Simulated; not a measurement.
# Run, BaCoO2

input.yaml

```yaml
crystal:
  lattice:
    - [5.82207118, 0.0, 0.0]
    - [-2.91103559, 5.04206293, 0.0]
    - [0.0, 0.0, 6.69786992]
  atoms:
    - { symbol: Co, position: [0.5, 0.0, 0.3333] }
    - { symbol: Co, position: [0.0, 0.5, 0.66663] }
    - { symbol: Co, position: [0.5, 0.5, 0.99997] }
    - { symbol: Ba, position: [0.65, 0.0, 0.8333] }
    - { symbol: Ba, position: [0.0, 0.65, 0.16663] }
    - { symbol: Ba, position: [0.35, 0.35, 0.49997] }
    - { symbol: O, position: [0.41, 0.19, 0.15] }
    - { symbol: O, position: [0.81, 0.22, 0.48333] }
    - { symbol: O, position: [0.78, 0.59, 0.81667] }
    - { symbol: O, position: [0.19, 0.41, 0.85] }
    - { symbol: O, position: [0.22, 0.81, 0.51667] }
    - { symbol: O, position: [0.59, 0.78, 0.18333] }
  symmetry: { detect: false, time_reversal: true }
kpoints:
  mp_grid: { grid: [4, 4, 3], shift: [0, 0, 0] }
  band_path:
    path:
      - [0.0, 0.0, 0.0]
      - [0.49999995, 7.0e-08, 0.0]
      - [0.3333333, 0.33333344, 0.0]
      - [0.0, 0.0, 0.0]
      - [0.0, 0.0, 0.5]
      - [0.49999995, 7.0e-08, 0.5]
      - [0.3333333, 0.33333344, 0.5]
      - [0.0, 0.0, 0.5]
      - [0.49999995, 7.0e-08, 0.5]
      - [0.49999995, 7.0e-08, 0.0]
      - [0.3333333, 0.33333344, 0.5]
    npoints: 6
magnetization:
  spin_polarized: true
scf:
  occupations: { method: gaussian, width: 0.2903 }
  lower_state_search: "off"
  max_iter: 200
hamiltonian:
  pseudopotentials: { kind: paw }
  xc: pbe
  hubbard:
    projectors: all-electron-ortho-atomic
    sites: [{ species: Co, l: d, u_eff: 3.41 }]
basis:
  ecutwfc: 420
  fft_grid_basis: typed
output:
  forces: true
  stress: true
  eigenvalues: true
  bader: true
  populations: true
  elf: true
  write_potential: true
  volumetric_format: npy
  dos:
    e_range: [-12, 8]
    de: 0.05
    projected: { site_lists: { Ba: [Ba], Co: [Co], O: [O] } }
checkpoint:
  read: saved_state
```

The run starts from an earlier solution of this cell. Magnetic state (reached from a saved solution, and it need not be the lowest): Co1 down, Co2 down, Co3 up.

Excerpt of what it printed:

```
Co: projections on atomic orbitals take those of the free atom [Ne] 3s2 3p6 3d7 4s2, of charge +0.00 (hamiltonian.pseudopotentials.projection_atoms); the dataset's partial waves leave at most 1.4e-6 of an orbital's norm unspanned inside its sphere
Ba: projections on atomic orbitals take those of the free atom [Kr 4d10] 5s2 5p6 6s2, of charge +0.00 (hamiltonian.pseudopotentials.projection_atoms); the dataset's partial waves leave at most 9.7e-6 of an orbital's norm unspanned inside its sphere
O: projections on atomic orbitals take those of the free atom [He] 2s2 2p4, of charge +0.00 (hamiltonian.pseudopotentials.projection_atoms); the dataset's partial waves leave at most 1.9e-8 of an orbital's norm unspanned inside its sphere
band count auto-derived: 75 (N_el = 117.0; filled up to band 59; 71 by the electrons, moments and atoms)
Pseudopotentials: kind: paw
Pseudopotential: Co, paw, valence charge 17, recommended cutoff 420 eV (normal), Co.paw
Pseudopotential: Ba, paw, valence charge 10, recommended cutoff 420 eV (normal), Ba.paw
Pseudopotential: O, paw, valence charge 6, recommended cutoff 420 eV (normal), O.paw
Functional definition: PBE
  exchange = pbe_x(kappa = kappa, mu = beta*pi^2/3)
  correlation = pbe_c(beta = beta)
Crystal: 12 atoms, lattice volume = 196.618 Å³
Basis set: ecut = 420 eV, 3839 PW (Γ), exchange–correlation on 80×80×90 points (8 copies of the dense FFT grid, shifted against one another)
Bands: 75, of which v1, the nominal top of the filled ones, is band 59 counted from 1 (58 counted from 0)
Symmetry: 1 space group operations
k-points: 26 of 48 (time reversal used)
Initial density: read from a saved state, or passed on in memory by an earlier SCF of this step, an earlier step, the calling program or the single point that the run made first
Functional: x = pbe(κ = 0.804, μ = 0.2195), c = pbe(β = 0.0667)
Magnetization: -3.0000 μB (57.0000 up, 60.0000 down)
Absolute magnetization: 8.1331 μB (∫|ρ↑−ρ↓|, with the PAW one-centre terms)
Spin contamination: 2.8229 ħ² per cell (⟨S²⟩ above its minimum at these occupations)
Per-site moments (μB) at R_I (Å): [(-2.2461, 0.7810), (-2.2461, 0.7810), (2.1854, 0.7810), (-0.0006, 1.0764), (-0.0006, 1.0764), (-0.0183, 1.0764), (0.0020, 0.7810), (-0.1236, 0.7810), (-0.0150, 0.7810), (0.0021, 0.7812), (-0.1236, 0.7812), (-0.0151, 0.7812)]
Free energy (F): -36631.0653 eV
Harris-Foulkes:  -36631.0653 eV  (|F-HF|=1.01e-7)
Internal energy: -36631.0653 eV  (E = F + TS)
E sigma→0 (E₀):  -36631.0653 eV
Entropy (-TS):    0.0000 eV (-0.000 meV/atom)
Fermi energy:    10.8820 eV
--- Per-component energies (eV) ---
  E_band       = -1220.2602
  E_kinetic    = 2909.2757
  E_local      = -17134.0542  (includes V_loc(G=0)·N_el)
  E_nonlocal   = 1855.8773
  E_hartree    = 7284.7261
  E_xc         = -1423.9670
  E_vxc        = -1587.2678  (∫ρ·V_xc dr)
  E_hubbard    = 2.6994  (on-site DFT+U / exact-exchange correction)
  E_vhub       = -32.4139  (the Hubbard potential's part of the band-sum identity)
  E_paw        = -21182.8317  (= ΣΔE_a)
  E_vpaw       = -1801.1342  (= ΣTr[D̂ρ^β])
  E_aug_tail   = 0.0146  (compensation charges beyond the density's cutoff)
  E_ewald      = -8942.8055
  E_smearing   =  0.0000  (= −TS)
--- Forces (eV/Å), atoms counted from 1 ---
  atom   1  Co     2.0713    -0.0509    -0.1144
  atom   2  Co    -1.0789     1.7689     0.1194
  atom   3  Co    -1.0325    -1.7879     0.0024
  atom   4  Ba    -0.2736     0.0091    -0.0268
  atom   5  Ba     0.1454    -0.2318     0.0282
  atom   6  Ba     0.1477     0.2566     0.0007
  atom   7  O     -0.0462    -0.6092    -0.3780
  atom   8  O      0.6514     0.2318    -0.3663
  atom   9  O     -0.5419     0.3641    -0.3305
  atom  10  O     -0.5081    -0.3441     0.3747
  atom  11  O     -0.1228     0.6835     0.3630
  atom  12  O      0.5882    -0.2903     0.3275
--- Stress (GPa, compression-positive) ---
       10.6451       0.1412      -0.1009
        0.1410      10.8085       0.0582
       -0.1009       0.0583      10.9790
  P = ⅓ Tr σ = 10.8109 GPa (108.109 kbar)
--- Löwdin populations: 12 sites ---
  site symbol       q [e]    m [muB]
     0     Co     15.9362    -2.4440
     1     Co     15.9362    -2.4440
     2     Co     15.9567     2.3838
     3     Ba      8.2338     0.0000
     4     Ba      8.2338     0.0000
     5     Ba      8.2343    -0.0066
     6      O      7.1455     0.0008
     7      O      7.1579    -0.1963
     8      O      7.1452    -0.0150
     9      O      7.1455     0.0010
    10      O      7.1579    -0.1963
    11      O      7.1452    -0.0151
  spilling = 0.0134 (of n_electrons = 117.0000)
--- Bader charges: 12 sites ---
  site symbol  charge [e]  shift [e]    m [muB]
     0     Co      1.1424     0.0040    -2.5007
     1     Co      1.1424     0.0040    -2.5007
     2     Co      1.1295     0.0040     2.4202
     3     Ba      1.4618     0.0000    -0.0025
     4     Ba      1.4618     0.0000    -0.0025
     5     Ba      1.4650     0.0000    -0.0514
     6      O     -1.2975     0.0020    -0.0027
     7      O     -1.3068     0.0020    -0.1639
     8      O     -1.2971     0.0020    -0.0147
     9      O     -1.2975     0.0020    -0.0025
    10      O     -1.3068     0.0020    -0.1639
    11      O     -1.2971     0.0020    -0.0148
```

Total energies depend on the potentials used, so only differences within one code and one set of settings carry meaning.

Origin: a database entry at a rescaled volume. Caveats: forces this large suggest misplaced atoms in the database entry; atoms or cell far from equilibrium; wide smearing.

Run time: the run behind this (12 atoms in its input) took 2 min of wall time on 2 threads (processor not recorded). The program was a development build.
